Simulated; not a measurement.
# Ni: predicting SCF behaviour

The cell (1 atom) is Ni as an experimental structure (space group Fm-3m). Source: COD entry 9012982, which need not be the ambient phase.

```yaml
crystal:
  lattice:
    - [0.00000, 1.76735, 1.76735]
    - [1.76735, 0.00000, 1.76735]
    - [1.76735, 1.76735, 0.00000]
  atoms:
    - { symbol: Ni, position: [0.00000, 0.00000, 0.00000] }
```

Atoms are numbered from 1 in the order listed.

Level of theory: DFT, PBE, PAW, plane waves, scalar-relativistic (development build ahead of 0.2.0).

```json
{
 "Plane-wave cutoff": "420 eV",
 "k-point mesh": "13×13×13 (Γ-centred)",
 "Occupations": "Gaussian smearing, 0.1 eV",
 "Spin": "collinear, starting moments Ni1 2.00 μB"
}
```

Moments by site are taken inside atomic spheres; the rest lies between them.

The starting density is a sum of atomic densities. β is the mixing step of the charge; the magnetisation has a step of its own, which the program sets unless it is named.

A small moment in a metal is sensitive to the mesh and the smearing. With one magnetic atom in the cell its copies can only be parallel; orders in a larger cell may lie lower. Only one magnetic start was run, with no search, so the state need not be the lowest.

Default run: converged in 10 iterations, spin-polarised, site moments Ni1 0.67 μB, total 0.63 μB per cell, no gap on the k-mesh. The search for lower states is off, and runs that name a mixer don't switch to direct minimisation.

(1) Change to Broyden, β 0.5, preconditioner LDOS (limit 60 iterations). Does it converge, and to what?

(2) What happens with linear mixing, β 0.7, Kerker (limit 60 iterations)?

(3) What happens with Broyden, β 0.9, history 3, no preconditioner (limit 60 iterations)?

(4) What happens with Anderson, β 1.0, backtracking line search (limit 60 iterations)?

(5) Rank these settings by the iterations they needed, fewest first.
A. Broyden, β 0.9, history 3, no preconditioner
B. Anderson, β 1.0, backtracking line search
C. Broyden, β 1.0, history 4, no preconditioner
D. 1 band beyond the filled ones
E. Broyden, β 0.4, magnetisation mixing 2.0

Answers

(1) Converged in 14 iterations: the same free energy.

(2) Not converged after 60 iterations. The run falls into a cycle of 2 steps and the residual stays around 1e+02 eV: the energy estimate swings by 2.5 eV, as each step overshoots and the next one undoes it.

(3) Converged in 16 iterations: the same free energy.

(4) Converged in 13 iterations: the same free energy.

(5) D (10), B (13), C (14), E (15), A (16).

Time and hardware: 8 timed runs behind this (1 unconverged or failed) lasted 1.1 to 8.2 s of wall time each (median 1.4 s), on 2 threads of Arm Neoverse V2. Launch command: `dft run input.yaml --threads 2 --pin off --max-ram 5120MiB --backend cpu --events-out ev --progress --plain --runs-dir out`. The hosts were shared with other jobs.
